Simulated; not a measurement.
The system is TiBr2.

```
Br Ti
1.0
     3.62900    0.00000    0.00000
    -1.81450    3.14281    0.00000
     0.00000    0.00000    6.49200
Br Ti
2 1
Cartesian
  1.8145 1.0476 4.8690
  0.0000 2.0952 1.6230
  0.0000 0.0000 0.0000
```

| Quantity | Value |
| --- | --- |
| Program | unnamed code |
| Task | relaxation of cell and atoms |
| Functional | r2SCAN |
| Potentials or basis | built-in PAW |
| Cutoff | 500 eV (not typed: the program's choice for these potentials) |
| k mesh | 8 × 8 × 4 |
| Occupations | fermi-dirac, width 0.05 eV |
| Spin | no spin polarisation |
| Hubbard terms | Ti d U = 6 eV |

At the start: volume 24.68 Å³/atom.

Problem. Where does the relaxation end?

Solution. It ends after 6 steps and the volume is 28.35 Å³/atom (+14.9 %); space group P-3m1 (No. 164, to 0.05 Å).

Step by step:
```tsv
step	energy change (eV)	largest force (eV/Å)	volume (Å³)
1	0.0000	0.1433	74.04
2	-0.1348	0.0098	82.27
3	-0.1408	0.0418	84.47
4	-0.1410	0.0291	84.98
5	-0.1411	0.0002	85.06
6	-0.1444	0.0000	85.06
```

Final structure:
```
CELL_PARAMETERS angstrom
3.86220 0.00000 0.00000
-1.93110 3.34476 0.00000
0.00000 0.00000 6.58469
ATOMIC_POSITIONS crystal
Br 0.66667 0.33333 0.76424
Br 0.33333 0.66667 0.23576
Ti 0.00000 0.00000 0.00000
```

Caveat: the plane-wave basis is chosen anew once the cell has moved, so the energies of steps on either side of that aren't comparable; U without spin polarisation on a metal has little footing; the PAW data sets come from PBE, with cores solved anew for the run's functional, which leaves a small shift of forces and pressure.

Timing: the r2SCAN+U cell relaxation behind this (3 atoms in its input) took 34 s of wall time on 2 threads of Arm Neoverse V1, with a peak memory of 0.63 GiB. Launch command: `dft run input.yaml --threads 2 --pin off --max-ram 5632MiB --backend cpu --events-out ev --progress --plain --runs-dir out`. The host was shared, and the program was a development build.
